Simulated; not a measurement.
ScGa3:

```
Ga Sc
1.0
     4.09500    0.00000    0.00000
     0.00000    4.09500    0.00000
     0.00000    0.00000    4.09500
Ga Sc
3 1
Direct
  0.50000 0.50000 0.00000
  0.50000 0.00000 0.50000
  0.00000 0.50000 0.50000
  0.00000 0.00000 0.00000
```

Base run:

| Quantity | Value |
| --- | --- |
| Program | unnamed code |
| Functional | PBEsol |
| Potentials or basis | built-in PAW |
| Cutoff | 420 eV (not typed: the program's choice for these potentials) |
| k mesh | 5 × 5 × 5 |
| Occupations | fermi-dirac, width 0.05 eV |
| Spin | spin-orbit coupling, no magnetisation |

Its results: band gap on the k mesh none (metal or under the smearing width); pressure -3.1 GPa.

**Question.** After a change of settings the same cell gave: band gap on the k mesh none (metal or under the smearing width); pressure -6.1 GPa. Which change was it?
A. functional from PBEsol to LDA
B. functional from PBEsol to r2SCAN; cutoff from 420 eV (not typed: the program's choice for these potentials) to 500 eV (not typed: the program's choice for these potentials)
C. k mesh from 5 × 5 × 5 to 7 × 7 × 7; spin from spin-orbit coupling, no magnetisation to no spin polarisation; potential files from those of the base run to others of the same set

**Answer.** A.

LDA binds more tightly than PBEsol, so the same cell stands under less pressure.

Caveats: the PAW data sets come from PBE, with cores solved anew for the run's functional, which leaves a small shift of forces and pressure.

Runs at the PBE level aren't shown here.

Wall times with 4 atoms in the input: PBEsol band structure, 1.9 s on 2 threads; PBEsol band structure with spin-orbit coupling, 20 s on 2 threads; LDA band structure with spin-orbit coupling, 21 s on 2 threads; r2SCAN band structure with spin-orbit coupling, 2.2 min on one thread. They ran on Intel Xeon 6975P-C (Granite Rapids) or Intel Xeon at 2.3 GHz. This isn't a like-for-like benchmark. The hosts were shared with other jobs. The program was a development build.
